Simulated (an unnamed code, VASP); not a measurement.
BaO: VASP beside the unnamed code

The input INCAR:

```
SYSTEM = BaO
  PREC = Accurate
  ENCUT = 520
  EDIFF = 1E-6
  ISMEAR = 0
  SIGMA = 0.05
  LREAL = .FALSE.
  LASPH = .TRUE.
  NELM = 100
  ALGO = Normal
  ISIF = 2
  LWAVE = .FALSE.
  LCHARG = .FALSE.
  NBANDS = 24
```

The input KPOINTS:

```
Automatic mesh
0
G
  9 9 6
  0 0 0
```

File POSCAR:

```
BaO
1.0
    4.3815000000      0.0000000000      0.0000000000
   -2.1907500000      3.7944903067      0.0000000000
    0.0000000000      0.0000000000      5.4599519773
Ba O
2 2
Direct
    0.6666666667      0.3333333333      0.4375743965
    0.3333333333      0.6666666667      0.9375743965
    0.6666666667      0.3333333333      0.9374256035
    0.3333333333      0.6666666667      0.4374256035
```

Input for the unnamed code:

```yaml
crystal:
  lattice:
    - [4.3815, 0.0, 0.0]
    - [-2.19075, 3.7944903067, 0.0]
    - [0.0, 0.0, 5.4599519773]
  atoms:
    - { symbol: Ba, position: [0.6666666667, 0.3333333333, 0.4375743965] }
    - { symbol: Ba, position: [0.3333333333, 0.6666666667, 0.9375743965] }
    - { symbol: O, position: [0.6666666667, 0.3333333333, 0.9374256035] }
    - { symbol: O, position: [0.3333333333, 0.6666666667, 0.4374256035] }
basis:
  ecutwfc: 520.0
kpoints:
  mp_grid: { grid: [9, 9, 6] }
hamiltonian:
  xc: lda
scf:
  occupations: { method: gaussian, width: 0.05 }
output:
  forces: true
  stress: true
  eigenvalues: true
```

Alike in both runs: task single point; functional LDA; k mesh 9 × 9 × 6; occupations gaussian, width 0.05 eV; no spin polarisation.

|  | VASP | unnamed code |
| --- | --- | --- |
| version | VASP 6.6.1 | unnamed code |
| potentials or method | VASP PAW LDA potentials, release 64 (Ba_sv, O) | scalar-relativistic, plane waves, PAW |
| plane-wave cutoff (eV) | 520 | 520 |
| valence electrons in the cell | 32 | 32 |

```tsv
	VASP	unnamed code	unnamed code less VASP
gap on the k mesh at the Fermi level (eV)	1.91	1.98	+0.072
least direct gap on the mesh (eV)	1.91	1.98	+0.072
pressure (GPa)	4.4	2.2	-2.21
largest component of the traceless stress (GPa)	1.25	0.86	-0.389
```

Caveats: spin-orbit coupling is left out, which moves the levels of the heavy elements; an odd mesh through Γ misses points on the zone boundary, where band edges often lie. Expect the measured gap to be larger: semilocal functionals such as LDA lack the derivative discontinuity.

How long it took:

|  | VASP | unnamed code |
| --- | --- | --- |
| wall time | not given | 12 s |
| run on | 1 core | 1 thread |
| processor | Intel Xeon Platinum 8488C (Sapphire Rapids) | Arm Neoverse V1 |
| launch command | `mpirun -np 1 vasp_std > vasp.out` | `dft run input.yaml --threads 1 --pin off --max-ram 2048MiB --backend cpu --events-out ev --progress --plain --runs-dir out` |

Each run was timed once on a shared host, so it is rough. A time includes anything else that the run computed. The unnamed code was a development build.
